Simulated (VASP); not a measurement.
Crystal: TePtSe.

```
Pt Te Se
1.0
     3.90767    0.00000    0.00000
    -1.95383    3.38414    0.00000
     0.00000    0.00000    5.34241
Pt Te Se
1 1 1
Direct
  0.33333 0.66667 0.99249
  0.00000 0.00000 0.25261
  0.66667 0.33333 0.75490
```

The cell comes from a database or a generator and needn't be the stable form of this composition.

| Property | Result |
| --- | --- |
| Program | VASP 6.6.1 |
| Task | relaxation of cell and atoms |
| Functional | PBEsol |
| Potentials or basis | VASP PAW PBE potentials, release 64 (Pt, Te, Se) |
| Cutoff | 600 eV |
| k mesh | 8 × 8 × 5 |
| Occupations | fermi-dirac, width 0.05 eV |
| Spin | no spin polarisation |

At the start: pressure -2.4 GPa; volume 23.55 Å³/atom.

How do energy, volume and symmetry change on relaxing?

Over 20 steps the energy falls by 19.3 meV/atom and the volume is 21.80 Å³/atom (-7.4 %); space group P3m1 (No. 156, to 0.05 Å).

Step by step:
```
step  energy change (eV)  largest force (eV/Å)  pressure (GPa)  volume (Å³)
   1              0.0000                0.1005           -2.40        70.65
   2              0.0057                0.6780            3.52        67.09
   3             -0.0136                0.2974            0.13        68.99
   4             -0.0234                0.2328            0.08        68.49
   5             -0.0406                0.3834            0.15        66.97
   6             -0.0418                0.4586            0.23        66.39
   7             -0.0490                0.3638           -0.14        66.16
   8             -0.0535                0.1433           -0.94        65.57
   9             -0.0542                0.2037           -0.73        65.73
  10             -0.0567                0.0864            0.39        65.10
  11             -0.0567                0.0873            0.30        65.15
  12             -0.0574                0.0230            0.10        65.25
  13             -0.0576                0.0328           -0.06        65.32
  14             -0.0576                0.0283           -0.06        65.32
  15             -0.0577                0.0244            0.05        65.28
  16             -0.0577                0.0192            0.16        65.24
  17             -0.0578                0.0212            0.02        65.33
  18             -0.0578                0.0219            0.00        65.34
  19             -0.0578                0.0182            0.02        65.35
  20             -0.0579                0.0083            0.03        65.39
```

Final structure:
```cif
data_structure
_symmetry_space_group_name_H-M 'P 1'
_symmetry_Int_Tables_number 1
_cell_length_a 3.9112
_cell_length_b 3.9112
_cell_length_c 4.9360
_cell_angle_alpha 90.000
_cell_angle_beta 90.000
_cell_angle_gamma 120.000
_cell_volume 65.39
loop_
_atom_site_label
_atom_site_type_symbol
_atom_site_fract_x
_atom_site_fract_y
_atom_site_fract_z
_atom_site_occupancy
Pt1 Pt 0.33333 0.66667 0.99058 1
Te1 Te 0.00000 0.00000 0.27024 1
Se1 Se 0.66667 0.33333 0.73919 1
```

Caveat: the PAW data sets were made with another functional, which shifts forces and pressure a little.

Time and hardware: the PBEsol cell relaxation behind this (3 atoms in its input) took 4.6 min (wall time) on one MPI rank of Intel Xeon 6975P-C (Granite Rapids). Command: `mpirun -np 1 vasp_std > vasp.out`. The host was shared with other jobs.
